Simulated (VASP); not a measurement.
Wanted: the native input for a VASP 6.6.1 run.

```
Task                   : single point
Functional             : PBE
Potentials or basis    : VASP PAW PBE potentials, release 64 (Mg, Si, P)
Cutoff                 : 520 eV
k mesh                 : 4 × 4 × 4
Occupations            : gaussian, width 0.1 eV
Spin                   : no spin polarisation
Dipole correction      : no
Further INCAR settings : ALGO = Fast; EDIFF = 1e-07; NBANDS = 26
```

The structure of MgSiP2 lies in POSCAR:

```
MgSiP2
1.0
   -2.8605000000      2.8605000000      5.0475000000
    2.8605000000     -2.8605000000      5.0475000000
    2.8605000000      2.8605000000     -5.0475000000
Mg Si P
2 2 4
Direct
    0.5000000000      0.5000000000      0.0000000000
    0.2500000000      0.7500000000      0.5000000000
    0.0000000000      0.0000000000      0.0000000000
    0.7500000000      0.2500000000      0.5000000000
    0.3750000000      0.3950000000      0.5200000000
    0.6050000000      0.1250000000      0.9800000000
    0.8750000000      0.8550000000      0.4800000000
    0.1450000000      0.6250000000      0.0200000000
```

The input as run:

INCAR

```
PREC = Accurate
ENCUT = 520
EDIFF = 1E-7
ISMEAR = 0
SIGMA = 0.1
LREAL = False
LASPH = True
NELM = 100
ALGO = Fast
ISIF = 2
LWAVE = False
LCHARG = False
GGA = PE
NBANDS = 26
```

KPOINTS

```
regular mesh
0
Gamma
  4 4 4
```

Potentials or basis: VASP PAW PBE potentials, release 64 (Mg, Si, P).

The run is started by

```console
$ cat potpaw_PBE.64/Mg/POTCAR potpaw_PBE.64/Si/POTCAR potpaw_PBE.64/P/POTCAR > POTCAR
$ mpirun -np 1 vasp_std > vasp.out
```

Results of the run:

```yaml
Pressure: 3.1 GPa
Largest_force: 4.008 eV/Å
Band_gap_on_the_k_mesh: 0.72 eV, indirect (least direct gap 0.75 eV)
```

Caveat: forces of over 1 eV/Å show positions far from the minimum, so gaps and moduli don't describe the material at rest.

Run time: 44 s on 1 thread of Intel(R) Xeon(R) 6975P-C (Granite Rapids), with other jobs on the host, peak memory 0.33 GiB.
